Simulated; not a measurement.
Here is a calculation.

File input.yaml:

```yaml
crystal:
  lattice:
    - [-1.665, 1.665, 5.695]
    - [1.665, -1.665, 5.695]
    - [1.665, 1.665, -5.695]
  atoms:
    - { symbol: Ta, position: [0.75, 0.25, 0.5] }
    - { symbol: Ta, position: [0.0, 0.0, 0.0] }
    - { symbol: P, position: [0.25, 0.75, 0.5] }
    - { symbol: P, position: [0.5, 0.5, 0.0] }
hamiltonian:
  xc: pbesol
  pseudopotentials: { kind: paw }
  dispersion: d3bj
kpoints:
  mp_grid: { grid: [11, 11, 11] }
scf:
  occupations: { method: fermi_dirac, width: 0.1 }
output:
  forces: true
  stress: true
  eigenvalues: true
  write_density: true
  write_potential: true
  elf: true
  volumetric_format: npy
```

Potentials or basis: built-in PAW.

Launch:

```sh
$ dft run input.yaml --threads 2 --pin off --max-ram 5632MiB --backend cpu --events-out ev --progress --plain --runs-dir out
```

Task: Predict the band gap on the k mesh.

Result: None (metal or under the smearing width).

Task: Predict the pressure.

Result: 6.6 GPa.

Stress tensor (GPa, compression positive):
```
 20.97   0.00   0.00
  0.00  20.97   0.00
  0.00   0.00 -22.07
```

Caveat: pairwise dispersion overbinds metals, which lowers pressure and volume; the PAW data sets come from PBE, with cores solved anew for the run's functional, which leaves a small shift of forces and pressure. Spin-orbit coupling is left out, which matters for the levels of Ta.
